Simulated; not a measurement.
## YbMg2Bi2

Computed with an electronic-structure code (plane waves, PAW, 500 eV cutoff): r²SCAN, scalar-relativistic, no spin polarisation, 8×8×4 k-mesh, Gaussian smearing of 0.05 eV; PAW files: the program's generated set soft_2.

```xyz
5
Lattice="4.7411 0.0000 0.0000 -2.3705 4.1059 0.0000 0.0000 0.0000 7.6201" Properties=species:S:1:pos:R:3 pbc="T T T"
Yb    0.0000    0.0000    0.0000
Mg    2.3705    1.3686    4.8023
Mg    0.0000    2.7373    2.8178
Bi    2.3705    1.3686    1.8230
Bi    0.0000    2.7373    5.7971
```

The chain of runs began from a measured cell (COD), expanded in volume.

The run above is the reference. The same cell was run again with other input settings; several of them aren't fit for production, so the rows show the settings' effect and aren't properties of the material.

```tsv
keys changed	outcome	ΔE (meV/atom)	P (GPa)	gap on the mesh (eV)	cell moment (μB)	largest force component (eV/Å)	SCF iterations	rough core-seconds	new warnings
none (reference)	converged	0.0	0.0	0.06	–	0.001	–	–	–
kpoints.mp_grid.grid: [8, 8, 4] → [3, 3, 1]	converged	20.2	0.1	0.14	–	0.089	17	5	–
hamiltonian.hubbard: {"sites": [{"species": "Yb", "l": "f", "u_eff": 2.0}], "double_counting": "amf"}	converged	–	0.0	0.06	–	0.001	16	18	–
basis.ecutwfc: 500 → "58.8 Ry"; scf.occupations.width: 0.05 → null; scf.occupations.method: "gaussian" → "tetrahedron_uncorrected"	converged	-1.3	0.0	0.05	–	0.002	17	30	band table not solved further
hamiltonian.xc: "r2scan" → "lda"; kpoints.mp_grid.grid: [8, 8, 4] → [6, 6, 3]; basis.ecutwfc: 500 → "500 eV"	converged	–	-2.2	metal	–	0.128	12	5	–
scf.n_extra_bands: 16	converged	0.0	0.0	0.06	–	0.001	15	17	–
basis.ecutrho_ratio: 4 → 8	converged	0.0	0.0	0.06	–	0.001	14	16	–
```

These changes also left energy (to 0.1 meV/atom), pressure, gap, moment and forces as in the reference: scf.mixing.preconditioner: "none" | scf.lower_state_search: "off".

ΔE is the energy with the smearing extrapolated to zero. It is left out where the change alters the Hamiltonian or the spin treatment. The varied runs start from atomic densities (corrected by the program's trained start where that serves), with the default search for lower states unless a row changes it.

Question: What happens with these changes: hamiltonian.xc: "r2scan" → "revpbe"; basis.ecutwfc: 500 → "800 eV"; scf.mixing.preconditioner: "ldos"?

Answer: outcome converged, P (GPa) 2.1, gap on the mesh (eV) metal, largest force component (eV/Å) 0.103, SCF iterations 9, rough core-seconds 12.

Changing scf.mixing.preconditioner only steers the path to self-consistency, so the energy stays within 0.5 meV/atom.

Of the reference: Scalar-relativistic only: spin–orbit splittings of the heavy atoms' levels are missing. Spin–orbit coupling shifts the heavy anion's p levels by more than this gap and may close it.

Hardware for the timed runs behind this: 4 threads of AMD EPYC 9R45 (Zen 5). The hosts were shared, and the program was a development build.
